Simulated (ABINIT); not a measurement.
Crystal: LaN.

```
La N
1.0
     4.45848    0.00000    0.00000
     0.00000    4.45848    0.00000
     0.00000    0.00000    3.75611
La N
2 2
Direct
  0.00000 0.50000 0.73851
  0.50000 0.00000 0.26149
  0.00000 0.00000 0.00000
  0.50000 0.50000 0.00000
```

The cell comes from a database or a generator and needn't be the stable form of this composition.

```yaml
Program: ABINIT 10.8.3 (patched build)
Task: relaxation of cell and atoms
Functional: LDA
Potentials_or_basis: JTH PAW LDA v2.0
Cutoff: 707 eV
k_mesh: 5 × 5 × 6
Occupations: fermi-dirac, width 0.05 eV
Spin: no spin polarisation
```

At the start: pressure -5.9 GPa; volume 18.67 Å³/atom.

Q: Where does the relaxation end?

A: Over 10 steps the energy falls by 29.1 meV/atom and the volume is 16.95 Å³/atom (-9.2 %); space group P4/nmm (No. 129, to 0.05 Å).

The path:
```csv
step,energy change (eV),largest force (eV/Å),pressure (GPa),volume (Å³)
1,0.0000,0.1893,-5.87,74.66
2,-0.0412,0.0470,-3.83,73.33
3,-0.0706,0.4457,-0.02,70.99
4,-0.0747,0.4249,0.03,70.79
5,-0.1114,0.0624,0.46,67.71
6,-0.1129,0.0654,-0.06,68.08
7,-0.1146,0.0551,-0.33,68.20
8,-0.1160,0.0228,-0.30,68.04
9,-0.1162,0.0045,-0.09,67.86
10,-0.1162,0.0001,-0.01,67.80
```

Final structure:
```
La N
1.0
     4.36676    0.00000    0.00000
     0.00000    4.36676    0.00000
     0.00000    0.00000    3.55566
La N
2 2
Cartesian
  0.0000 2.1834 2.5451
  2.1834 0.0000 1.0105
  0.0000 0.0000 0.0000
  2.1834 2.1834 0.0000
```

Run time: a run of the LDA cell relaxation behind this (4 atoms in its input) took 14 min (wall time) on one thread of Arm Neoverse V1. Launch command: `abinit run.abi > log 2>&1`. The host was shared, so the time is rough.
